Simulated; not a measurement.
A crystal relaxed with r2SCAN in a plane-wave code has space group I4/mmm (No. 139) and a = 5.208 Å, c = 6.629 Å.

```csv
atom,site,x,y,z
Na,4d,0.0000,0.5000,0.2500
H,8h,0.2232,0.2232,0.0000
Xx,2a,0.0000,0.0000,0.0000
```

r2SCAN gives an indirect gap of 2.55 eV, from G–M (0.16 of the way from G) to M; the least direct gap is 2.58 eV at M. The HSE06 gap is indirect, 3.21 eV (G–M (0.16 of the way from G) to M), below the direct gap of 3.23 eV at M. The PBE gap is indirect, 2.16 eV (G–M (0.10 of the way from G) to M), below the direct gap of 2.19 eV at M. Meshes: r2SCAN 8×8×8, HSE06 4×4×4, PBE 8×8×8. r2SCAN's ε∞ is 3.4 along x and y, 3.2 along z.

Q: Which element is Xx?
A. Pt
B. Ni
C. Pd

A: A. Xx is Pt: Na₂PtH₄ (started from an entry of an open crystallographic database) with hydrogen sites as listed. Na has 8 H at 2.49 Å; H has 1 Pt at 1.64 Å and 4 Na at 2.49 Å; Pt has 4 H at 1.64 Å.

No spin polarisation and no zero-point or thermal motion.

Spin-orbit coupling is left out, which matters wherever the heavy atoms make up the band edges.

Where an edge lies off the special points, it is a point of the mesh or the k point where a search put PBE's edge or least direct gap, reused for the other functionals, whose own edges may lie a little apart; PBE's own value is read along its path and can be a few hundredths of an eV high.

The meshes of the hybrids are coarse, so their gaps aren't converged to the digits shown.

Cost: 7 timed runs behind this (inputs of 7 atoms) took 3.5 s to 1.8 min of wall time each (median 13 s), on 2 threads of AMD EPYC 7R13 (Zen 3), plus one NVIDIA H100 GPU for 2 of the runs. For example: PBE band structure, 3.5 s on 2 threads; HSE06 single point, 24 s on one NVIDIA H100 GPU, with 2 threads. This isn't a like-for-like benchmark. The hosts were shared, so the times are rough. The program was a development build.
